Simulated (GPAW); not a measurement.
Runs of GPAW 26.7.0 on NbIr. Symmetry: P4/mmm, No. 123, tetragonal system. The conventional cell has a = 2.850 Å, b = 2.850 Å, c = 3.861 Å, α = 90.00°, β = 90.00°, γ = 90.00°. Ir (site symmetry 4/mmm) has 8 Nb at 2.79 Å and 4 Ir at 2.85 Å as nearest neighbours. Around Nb (site symmetry 4/mmm) lie 8 Ir at 2.79 Å and 4 Nb at 2.85 Å. 

```csv
level,potentials or basis,older calculator (legacy_gpaw),gap on the mesh (eV),pressure (GPa)
revPBE,"the program's PAW data sets (release 1.2.1) made for this functional, pw",-,none,(b)
LDA,"the program's PAW data sets (release 1.2.1) made for this functional, pw",-,none,-8.9
optB88-vdW,"GPAW PAW data sets (gpaw-data 1.2.1), pw",yes,none,-
r2SCAN,"GPAW PAW data sets (gpaw-data 1.2.1), pw",-,none,(a)
RPBE,"the program's PAW data sets (release 1.2.1) made for this functional, pw",-,none,8.9
PW91,"PAW data sets generated in the run's folder for this functional, pw",-,none,5.3
SCAN,"GPAW PAW data sets (gpaw-data 1.2.1), pw",-,none,-3.5
PBE,"GPAW PAW data sets (gpaw-data 1.2.1), pw",-,none,5.0
```

Alike in all rows: task single point; no spin polarisation; cell as given; k mesh 9 × 9 × 7; cutoff (eV) 600; smearing fermi-dirac 0.05 eV.

**Question.** Estimate the missing entries.

**Answer.** (a) 2.9; (b) 7.8.

Caveats: the PAW data sets were made with another functional, which shifts forces and pressure a little (some runs).

A k mesh can miss the band edges, and the runs leave out spin-orbit coupling on Ir, Nb.

A gap of «none» marks a metal or a gap under the smearing width.

Run times: 8 timed runs behind this (inputs of 2 atoms) took 40 s to 2.6 min of wall time each (median 43 s), on one thread of Arm Neoverse V1. For example: optB88-vdW single point, 40 s; LDA single point, 41 s; RPBE single point, 43 s; revPBE single point, 43 s; r2SCAN single point, 2.4 min; SCAN single point, 2.6 min. This isn't a like-for-like benchmark. The hosts were shared with other jobs, which can slow a run.
